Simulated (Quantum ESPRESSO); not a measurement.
# TiP (P6_3/mmc) in Quantum ESPRESSO: single point with PBE

Aim: the single point of TiP with PBE.

Program: Quantum ESPRESSO 7.5. These are calculated values, not measurements. Logs are shortened: lines on timing, memory, paths and dates and some standing lists are left out, and cuts for length are marked.

### Step 1. Starting point

It takes space group P6_3/mmc (No. 194, hexagonal). Conventional cell: a = 4.234 Å, b = 4.234 Å, c = 4.871 Å, α = 90.00°, β = 90.00°, γ = 120.00°. Around Ti (site symmetry -6m2) lie 5 P at 2.44 Å. P (site symmetry -6m2) has 5 Ti at 2.44 Å as nearest neighbours.

The cell comes from a database or a generator and needn't be the stable form of this composition.

### Step 2. Single point, PBE

File run.py:

```python
import numpy as np
from ase.calculators.espresso import Espresso, EspressoProfile
from ase.io import read

atoms = read('TiP.xyz')

input_data = {
    'control': {'calculation': 'scf', 'prefix': 'pwscf', 'outdir': './tmp', 'tprnfor': True, 'tstress': True, 'disk_io': 'nowf'},
    'system': {'ecutwfc': 55.0, 'ecutrho': 440.0, 'nbnd': 25, 'occupations': 'smearing', 'smearing': 'fd', 'degauss': 0.00367493},
    'electrons': {'conv_thr': 8e-10, 'electron_maxstep': 120, 'mixing_beta': 0.5},
}
pseudopotentials = {'Ti': 'ti_pbe_v1.4.uspp.F.UPF', 'P': 'P.pbe-n-rrkjus_psl.1.0.0.UPF'}
profile = EspressoProfile(command='pw.x', pseudo_dir='pseudo')
dft = Espresso(profile=profile, input_data=input_data, pseudopotentials=pseudopotentials, kpts=(7, 7, 6), koffset=(0, 0, 0))
atoms.calc = dft

print(f'energy {atoms.get_potential_energy():.8f} eV')
print('forces (eV/A)')
print(np.round(atoms.get_forces(), 6))
print('stress (eV/A^3, Voigt)')
print(np.round(atoms.get_stress(), 8))
print(f'Fermi level {dft.get_fermi_level():.4f} eV')
```

File TiP.xyz:

```xyz
4
Lattice="4.2339101657 0.0000000000 0.0000000000 -2.1169550828 3.6666737608 0.0000000000 0.0000000000 0.0000000000 4.8709240000" Properties=species:S:1:pos:R:3 pbc="T T T"
Ti    -0.0000000002      2.4444491740      1.2177310000
Ti     2.1169550831      1.2222245868      3.6531930000
P      2.1169550831      1.2222245868      1.2177310000
P     -0.0000000002      2.4444491740      3.6531930000
```

Potentials or basis: SSSP 1.3 efficiency PBE.

On the command line:

```
> OMP_NUM_THREADS=1 python run.py
```

The program printed:

```text
energy -3630.88972593 eV
forces (eV/A)
[[-0. -0.  0.]
 [ 0.  0. -0.]
 [ 0.  0.  0.]
 [ 0. -0. -0.]]
stress (eV/A^3, Voigt)
[-0.00079329 -0.00079329  0.00034155 -0.         -0.          0.        ]
Fermi level 9.7381 eV
```

espresso.pwi:

```text
&CONTROL
   calculation      = 'scf'
   tstress          = .true.
   tprnfor          = .true.
   outdir           = './tmp'
   prefix           = 'pwscf'
   disk_io          = 'nowf'
   pseudo_dir       = 'pseudo'
/
&SYSTEM
   nbnd             = 25
   ecutwfc          = 55.0
   ecutrho          = 440.0
   occupations      = 'smearing'
   degauss          = 0.00367493
   smearing         = 'fd'
   ntyp             = 2
   nat              = 4
   ibrav            = 0
/
&ELECTRONS
   electron_maxstep = 120
   conv_thr         = 8e-10
   mixing_beta      = 0.5
/
&IONS
/
&CELL
/
&FCP
/
&RISM
/
ATOMIC_SPECIES
Ti 47.867 ti_pbe_v1.4.uspp.F.UPF
P 30.973761998 P.pbe-n-rrkjus_psl.1.0.0.UPF

K_POINTS automatic
7 7 6  0 0 0

CELL_PARAMETERS angstrom
4.23391016570000 0.00000000000000 0.00000000000000
-2.11695508280000 3.66667376080000 0.00000000000000
0.00000000000000 0.00000000000000 4.87092400000000

ATOMIC_POSITIONS angstrom
Ti -0.0000000002 2.4444491740 1.2177310000  
Ti 2.1169550831 1.2222245868 3.6531930000  
P 2.1169550831 1.2222245868 1.2177310000  
P -0.0000000002 2.4444491740 3.6531930000
```

espresso.pwo:

```text
This program is part of the open-source Quantum ESPRESSO suite
     for quantum simulation of materials; please cite
         "P. Giannozzi et al., J. Phys.:Condens. Matter 21 395502 (2009);
         "P. Giannozzi et al., J. Phys.:Condens. Matter 29 465901 (2017);
         "P. Giannozzi et al., J. Chem. Phys. 152 154105 (2020);
     in publications or presentations arising from this work. More details at

Warning: card &CELL ignored
Warning: card &FCP ignored
Warning: card &RISM ignored

     Message from routine setup:
     using ibrav=0 with symmetry is DISCOURAGED, use correct ibrav instead

     G-vector sticks info
     --------------------
     sticks:   dense  smooth     PW     G-vecs:    dense   smooth      PW
     Sum        1945     955    283                79561    28069    4457

     Using Slab Decomposition

     bravais-lattice index     =            0
     lattice parameter (alat)  =       8.0009  a.u.
     unit-cell volume          =     510.2956 (a.u.)^3
     number of atoms/cell      =            4
     number of atomic types    =            2
     number of electrons       =        34.00
     number of Kohn-Sham states=           25
     kinetic-energy cutoff     =      55.0000  Ry
     charge density cutoff     =     440.0000  Ry
     scf convergence threshold =      8.0E-10
     mixing beta               =       0.5000
     number of iterations used =            8  plain     mixing
     Exchange-correlation= PBE
                           (   1   4   3   4   0   0   0)

     celldm(1)=   8.000931  celldm(2)=   0.000000  celldm(3)=   0.000000
     celldm(4)=   0.000000  celldm(5)=   0.000000  celldm(6)=   0.000000

     crystal axes: (cart. coord. in units of alat)
               a(1) = (   1.000000   0.000000   0.000000 )
               a(2) = (  -0.500000   0.866025   0.000000 )
               a(3) = (   0.000000   0.000000   1.150455 )

     reciprocal axes: (cart. coord. in units 2 pi/alat)
               b(1) = (  1.000000  0.577350 -0.000000 )
               b(2) = (  0.000000  1.154701  0.000000 )
               b(3) = (  0.000000 -0.000000  0.869221 )

     PseudoPot. # 1 for Ti read from file:
     ti_pbe_v1.4.uspp.F.UPF
     Pseudo is Ultrasoft + core correction, Zval = 12.0
     Generated by new atomic code, or converted to UPF format
     Using radial grid of  851 points,  6 beta functions with:
[... 40 lines left out ...]
        k(    3) = (   0.0000000   0.0000000   0.2897404), wk =   0.0136054
        k(    4) = (   0.0000000   0.0000000  -0.4346106), wk =   0.0068027
        k(    5) = (   0.0000000   0.1649572   0.0000000), wk =   0.0408163
        k(    6) = (   0.0000000   0.1649572   0.1448702), wk =   0.0816327
[... 24 lines left out ...]
        k(   31) = (   0.2857143   0.4948717   0.2897404), wk =   0.0816327
        k(   32) = (   0.2857143   0.4948717  -0.4346106), wk =   0.0408163

     Dense  grid:    79561 G-vectors     FFT dimensions: (  54,  54,  64)

     Smooth grid:    28069 G-vectors     FFT dimensions: (  40,  40,  48)

     Check: negative core charge=   -0.000003

     Initial potential from superposition of free atoms

     starting charge      31.9996, renormalised to      34.0000

     negative rho (up, down):  2.267E-03 0.000E+00
     Starting wfcs are   28 randomized atomic wfcs

     Self-consistent Calculation

     iteration #  1     ecut=    55.00 Ry     beta= 0.50
     Davidson diagonalization with overlap
     ethr =  1.00E-02,  avg # of iterations =  4.3

     negative rho (up, down):  2.886E-03 0.000E+00
[... 76 lines left out ...]
     iteration # 10     ecut=    55.00 Ry     beta= 0.50
     Davidson diagonalization with overlap
     ethr =  4.75E-11,  avg # of iterations =  2.1

     negative rho (up, down):  9.580E-04 0.000E+00

     End of self-consistent calculation

          k = 0.0000 0.0000 0.0000 (  3537 PWs)   bands (ev):

   -47.5135 -47.4972 -23.8339 -23.8339 -23.8160 -23.7902 -23.7902 -23.7095
    -2.2845  -0.1739   5.6128   6.2749   6.2749   6.9007   6.9007   9.1833
     9.1833   9.7009  10.3354  11.0674  11.0674  12.4902  13.0286  13.0286
    13.9492
[... 213 lines left out ...]
   -47.5046 -47.5046 -23.8539 -23.8539 -23.8193 -23.8193 -23.7363 -23.7363
    -0.3839  -0.3839   4.5541   4.5541   6.1780   6.1780   7.2213   7.2213
     9.5656   9.5656  10.9843  10.9843  11.5629  11.5629  11.7151  11.7151
    14.7598

     the Fermi energy is     9.7381 ev

!    total energy              =    -266.86549599 Ry
     estimated scf accuracy    <          3.3E-10 Ry
     smearing contrib. (-TS)   =      -0.00215457 Ry
     internal energy E=F+TS    =    -266.86334143 Ry

     The total energy is F=E-TS. E is the sum of the following terms:
     one-electron contribution =    -120.14816944 Ry
     hartree contribution      =      70.20093786 Ry
     xc contribution           =     -45.00363905 Ry
     ewald contribution        =    -171.91247080 Ry

     convergence has been achieved in  10 iterations

     negative rho (up, down):  9.580E-04 0.000E+00

     Forces acting on atoms (cartesian axes, Ry/au):

     atom    1 type  1   force =    -0.00000000   -0.00000000    0.00000000
     atom    2 type  1   force =     0.00000000    0.00000000   -0.00000000
     atom    3 type  2   force =     0.00000000    0.00000000    0.00000000
     atom    4 type  2   force =     0.00000000   -0.00000000   -0.00000000

     Total force =     0.000000     Total SCF correction =     0.000000

     Computing stress (Cartesian axis) and pressure

     negative rho (up, down):  9.580E-04 0.000E+00
          total   stress  (Ry/bohr**3)                   (kbar)     P=        0.67
   0.00000864  -0.00000000   0.00000000            1.27       -0.00        0.00
  -0.00000000   0.00000864   0.00000000           -0.00        1.27        0.00
  -0.00000000  -0.00000000  -0.00000372           -0.00       -0.00       -0.55

=------------------------------------------------------------------------------=
   JOB DONE.
=------------------------------------------------------------------------------=
```

Run time: 40 s. Hardware: 1 thread of Intel Xeon 6975P-C (Granite Rapids), shared host; peak memory 0.36 GiB.

What came out:

```yaml
Free_energy: -3630.8900 eV
Pressure: 0.1 GPa
Band_gap_on_the_k_mesh: none (metal or under the smearing width)
```

Stress tensor (GPa, compression positive):
```
 0.13  0.00  0.00
 0.00  0.13  0.00
 0.00  0.00 -0.05
```
